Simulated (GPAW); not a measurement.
Here is a GPAW 26.7.0 calculation.

run.py

```python
from ase.dft.bandgap import bandgap
from ase.io import read, write
from ase.units import GPa
from gpaw import GPAW, PW

atoms = read('POSCAR')

calc = GPAW(mode=PW(800),
            xc='PBE',
            kpts={'size': (10, 10, 10), 'gamma': True},
            occupations={'name': 'methfessel-paxton', 'order': 0, 'width': 0.028999999999999998},
            nbands=19,
            convergence={'density': 1e-05, 'energy': 1e-05},
            maxiter=150,
            txt='gpaw.txt')
atoms.calc = calc
energy = atoms.get_potential_energy()
forces = atoms.get_forces()
stress = atoms.get_stress()
calc.write('gs.gpw')
write('result.traj', atoms)
print(f'Energy: {energy:.6f} eV')
print('Forces (eV/A):')
print(forces.round(4))
print('Stress (GPa):', (stress / GPa).round(3))
print('Fermi level:', round(calc.get_fermi_level(), 4), 'eV')
print(f'Gap: {bandgap(calc)[0]:.4f} eV, direct: {bandgap(calc, direct=True)[0]:.4f} eV')
```

The input POSCAR:

```
NbC
1.0
    0.0000000000      2.2345500000      2.2345500000
    2.2345500000      0.0000000000      2.2345500000
    2.2345500000      2.2345500000      0.0000000000
Nb C
1 1
Direct
    0.0000000000      0.0000000000      0.0000000000
    0.5000000000      0.5000000000      0.5000000000
```

Potentials or basis: GPAW PAW data sets (gpaw-data 1.2.1), pw.

Launch:

```bash
$ OMP_NUM_THREADS=1 python run.py
```

**Question.** Estimate the pressure.

**Answer.** 1.6 GPa.

**Question.** Predict the band gap on the k mesh.

**Answer.** None (metal or under the smearing width).

The PBE single point behind this (2 atoms in its input) needed 17 s on one thread of Intel Xeon Platinum 8488C (Sapphire Rapids). The host was shared, so the time is rough.
